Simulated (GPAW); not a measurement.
The system is BeSe.

```
CELL_PARAMETERS angstrom
0.00000 2.53500 2.53500
2.53500 0.00000 2.53500
2.53500 2.53500 0.00000
ATOMIC_POSITIONS crystal
Se 0.75000 0.75000 0.75000
Be 0.00000 0.00000 0.00000
```

* Program: GPAW 26.7.0
* Task: relaxation of cell and atoms
* Functional: revPBE
* Dispersion: D4
* Potentials or basis: the program's PAW data sets (release 1.2.1) made for this functional
* Cutoff: 800 eV
* Basis: pw
* k mesh: 9 × 9 × 9
* Occupations: fermi-dirac, width 0.05 eV
* Spin: no spin polarisation

At the start: pressure 2.3 GPa; volume 16.29 Å³/atom.

Question: How do energy, volume and symmetry change on relaxing?

Answer: Over 3 steps the energy falls by 3.0 meV/atom and the volume is 16.71 Å³/atom (+2.6 %); space group F-43m (No. 216, to 0.05 Å).

Step by step:
```
step  energy change (eV)  largest force (eV/Å)  pressure (GPa)  volume (Å³)
   1              0.0000                0.0000            2.27        32.58
   2             -0.0021                0.0000            1.83        32.74
   3             -0.0060                0.0000            0.04        33.43
```

Final structure:
```
Se Be
1.0
     0.00000    2.55678    2.55678
     2.55678    0.00000    2.55678
     2.55678    2.55678    0.00000
Se Be
1 1
Direct
  0.75000 0.75000 0.75000
  0.00000 0.00000 0.00000
```

Caveat: the real-space grid changes only in steps as the cell moves.

Timing: the revPBE+D4 cell relaxation behind this (2 atoms in its input) needed 53 s of wall time on one thread of Arm Neoverse V2. The host was shared with other jobs, which can slow a run.
